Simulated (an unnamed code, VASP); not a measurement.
**Two plane-wave programs on Pd**

INCAR

```
ALGO = Normal ; EDIFF = 1E-6
EDIFFG = -0.005 ; ENCUT = 600
GGA = PE ; IBRION = 2
ISIF = 3 ; ISMEAR = 0
LASPH = T ; LCHARG = F
LREAL = F ; LWAVE = F
NELM = 80 ; NSW = 100
PREC = Accurate ; SIGMA = 0.1
```

KPOINTS

```
k-points
0
Gamma
  18 18 18
```

File POSCAR:

```
Pd
1.0
   -1.5722810000      1.5722810000      1.5722810000
    1.5722810000     -1.5722810000      1.5722810000
    1.5722810000      1.5722810000     -1.5722810000
Pd
1
Direct
    0.0000000000      0.0000000000      0.0000000000
```

Input for the unnamed code:

```yaml
crystal:
  lattice:
    - [-1.572281, 1.572281, 1.572281]
    - [1.572281, -1.572281, 1.572281]
    - [1.572281, 1.572281, -1.572281]
  atoms:
    - { symbol: Pd, position: [0.0, 0.0, 0.0] }
basis:
  ecutwfc: 420
kpoints:
  mp_grid: { grid: [18, 18, 18] }
hamiltonian:
  xc: pbe
scf:
  occupations: { method: gaussian, width: 0.1 }
output:
  forces: true
  stress: true
  eigenvalues: true
relax:
  adjacent_minimum: "off"
  f_tol: 0.005
  max_steps: 80
  cell: { stress_tol: 0.05 }
```

This isn't the form of Pd at room conditions, which is fcc.

Alike in both runs: task relaxation of cell and atoms; functional PBE; k mesh 18 × 18 × 18; occupations gaussian, width 0.1 eV; no spin polarisation.

```csv
,VASP,unnamed code
version,VASP 6.6.1,unnamed code
potentials or method,"VASP PAW PBE potentials, release 64 (Pd)","scalar-relativistic, plane waves, PAW"
plane-wave cutoff (eV),600,420
valence electrons in the cell,10,18
```

```csv
,VASP,unnamed code,unnamed code less VASP
"gap on the k mesh at the Fermi level, each at its own relaxed structure (eV)",none,none,-
relaxed volume (Å³/atom),15.41,15.44,+0.030
relaxed cell length with the largest relative difference (Å),2.715,2.717,+0.0018
```

A gap of «none» marks a metal or a gap that the smearing closes. The two sets of potentials don't hold the same shells in valence.

Run times:

- unnamed code: 10 s of wall time on 1 thread of an Intel Xeon Platinum 8488C (Sapphire Rapids), started by `dft run input.yaml --threads 1 --pin off --max-ram 2560MiB --backend cpu --events-out ev --progress --plain --runs-dir out`.

Each run was timed once on a shared host, so it is rough. The unnamed code's time covers its whole relaxation, of 4 steps. The unnamed code was a development build. These times show the scale of the cost.
